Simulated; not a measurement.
## CuI, one cell by several methods

```
Cu I
1.0
     4.32432    0.00000    0.00000
    -2.16216    3.74497    0.00000
     0.00000    0.00000    7.11355
Cu I
2 2
Direct
  0.33333 0.66667 0.00000
  0.66667 0.33333 0.50000
  0.33333 0.66667 0.38500
  0.66667 0.33333 0.88500
```

Atoms are numbered in the order listed.

The conventional cell has a = 4.324 Å, b = 4.324 Å, c = 7.114 Å, α = 90.00°, β = 90.00°, γ = 120.00°. Cu (atom 1) is surrounded by 4 I at 2.63 to 2.74 Å. Around I (atom 3) lie 4 Cu at 2.63 to 2.74 Å.

The cell is COD entry 9008867, as deposited and not checked against the literature; nothing was relaxed. The listed cell was then made from it by scaling, straining or moving an atom.

No spin–orbit coupling, which matters for the heavy atoms here.

All numbers are computed: DFT, PBE, PAW with the program's default frozen-core files, scalar-relativistic; DFT, PBE, all-electron LAPW, scalar-relativistic.

For PAW: a Γ-centred 11×11×6 k mesh, Fermi–Dirac smearing of 0.03 eV, cutoff 420 eV, no spin polarisation. LAPW targets a basis error of 1 meV/atom. The runs share mesh, smearing and spin set-up. Plane-wave (PAW) pressures include the program's estimate of the Pulay term.

Stress and pressure are positive in compression.

The change that made this cell: volume scaled by 1.01.

PAW results:

```tsv
quantity	PAW
pressure (GPa)	-0.77
stress xx (GPa)	-0.51
stress zz (GPa)	-1.28
force on Cu1, z (eV/Å)	0.135
force on I3, z (eV/Å)	-0.135
band gap (eV)	1.077
```

Question: What does full-potential LAPW give for the same quantities?

Answer: 
| quantity | LAPW |
| --- | --- |
| pressure (GPa) | -0.76 |
| stress xx (GPa) | -0.50 |
| stress zz (GPa) | -1.27 |
| force on Cu1, z (eV/Å) | 0.136 |
| force on I3, z (eV/Å) | -0.136 |
| band gap (eV) | 1.076 |

Timing: of two timed runs behind this (inputs of 4 atoms), the shorter took 36 s of wall time and the longer 4.8 min, on one thread of Arm Neoverse V1. Launch command: `dft run input.yaml --threads 1 --pin off --max-ram 4096MiB --backend cpu --events-out ev --progress --plain --runs-dir out`. The hosts were shared with other jobs. The program was a development build.
